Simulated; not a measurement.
This script makes an equation of state with a fit of AlRh, space group Pm-3m with the program through its Python package.

The script, `run_eos.py`:
```python
"""Equation of state of AlRh."""

import warnings

import dft as az
from ase.eos import EquationOfState
from ase.units import GPa
import numpy as np

vectors0 = np.array([
    [2.977322, 0.0, 0.0],
    [0.0, 2.977322, 0.0],
    [0.0, 0.0, 2.977322],
])
sites = [
    ("Al", (0.0, 0.0, 0.0)),
    ("Rh", (0.5, 0.5, 0.5)),
]


def crystal_on(cell):
    crystal = az.Crystal(lattice=az.Lattice.of(cell))
    for symbol, position in sites:
        crystal = crystal.atom(symbol, position)
    return crystal


def main() -> None:
    warnings.simplefilter("ignore", az.DeckWarning)

    # scale the volume, keep shape and fractions
    volumes, energies = [], []
    for scale in np.linspace(0.94, 1.06, 7):
        cell = vectors0 * scale ** (1 / 3)
        setup = (
            crystal_on(cell).calculation()
            .functional("pbe")
            .basis(450)
            .occupations("gaussian")
            .kpoints(8, 8, 8)
        )
        r = setup.run().report
        volumes.append(abs(np.linalg.det(cell)) / len(sites))
        energies.append(r["free_energy_ev"] / len(sites))
        print(f"V = {volumes[-1]:8.4f} A^3/atom  F = {energies[-1]:.5f} eV/atom")

    eos = EquationOfState(volumes, energies, eos="murnaghan")
    v0, e0, bulk = eos.fit()
    print(f"V0 = {v0:.4f} A^3/atom, E0 = {e0:.5f} eV/atom, B = {bulk / GPa:.1f} GPa")


if __name__ == "__main__":
    main()
```

Its results, one of them left out:

| V (Å³/atom) | F less the lowest row shown (meV/atom) |
| --- | --- |
| 12.404 | 64.56 |
| 12.668 | 35.60 |
| 12.932 | 15.55 |
| 13.196 | 3.46 |
| 13.460 | ? |
| 13.724 | 0.00 |
| 13.988 | 7.25 |

What is the missing energy at 13.460 Å³ an atom?

A third-order Birch-Murnaghan fit, E = E0 + (9 V0 B0 / 16) [(t - 1)³ B' + (t - 1)² (6 - 4t)] with t = (V0/V)^(2/3), through the 6 rows shown gives V0 = 13.527 Å³, B0 = 194.0 GPa, B' = 4.54 and E0 = -1.68 meV. At V = 13.460 Å³, t = 1.00333, and the fit interpolates to -1.48 meV. The run gave -1.47 meV, a miss of 0.00 meV.

Reading the output:
- For a metal this k-point mesh is coarse: on a finer one energies can move by several to tens of meV an atom and pressures by half a GPa or more, differences at one mesh by less.
- This cell is a computed structure, which may not be the phase found in nature.
- Cost: of the order of 3 core-seconds.
